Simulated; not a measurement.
# Sr₂HfO₄: relaxed-ion elastic tensor

Method: DFT PBE, scalar-relativistic, plane waves, PAW. Settings: 420 eV plane-wave cutoff, Γ-centred 8×8×8 mesh, fixed occupations. No spin polarisation.

Equilibrium structure at this level:
```xyz
7
Lattice="-2.0633 2.0633 6.4031 2.0633 -2.0633 6.4031 2.0633 2.0633 -6.4031" Properties=species:S:1:pos:R:3 pbc="T T T"
Sr    0.0000    0.0000    8.2949
Sr    0.0000    0.0000    4.5113
Hf    0.0000    0.0000    0.0000
O     0.0000    2.0633    0.0000
O     2.0633    0.0000    0.0000
O     0.0000    0.0000   10.6969
O     0.0000    0.0000    2.1093
```

It was relaxed at this level from a Materials Project cell. Spin–orbit coupling is left out, which matters for heavy elements.

**Question.** Give the relaxed-ion elastic constants (GPa, Voigt order xx yy zz yz xz xy, on the Cartesian axes of the cell above).

**Answer.**
C11 = 251.1, C12 = 44.6, C13 = 68.7, C22 = 251.1, C23 = 68.7, C33 = 225.2, C44 = 60.5, C55 = 60.5, C66 = 56.1 GPa; the others vanish.

**Question.** Is the crystal stable against homogeneous strain?

**Answer.** Yes: the least eigenvalue of the tensor is 56.1 GPa.

**Question.** And the moduli of a polycrystal (Hill averages)?

**Answer.** B = 121 GPa, G = 70 GPa, E = 176 GPa, ν = 0.26.

Run time: the PBE elastic-constant run behind this (7 atoms in its input) needed 22 min of wall time on one thread of Arm Neoverse V1, with a peak memory of 0.89 GiB. Launch command: `dft run input.yaml --threads 1 --pin off --max-ram 2560MiB --backend cpu --events-out ev --progress --plain --runs-dir out`. The host was shared, so the time is rough. The program was a development build.
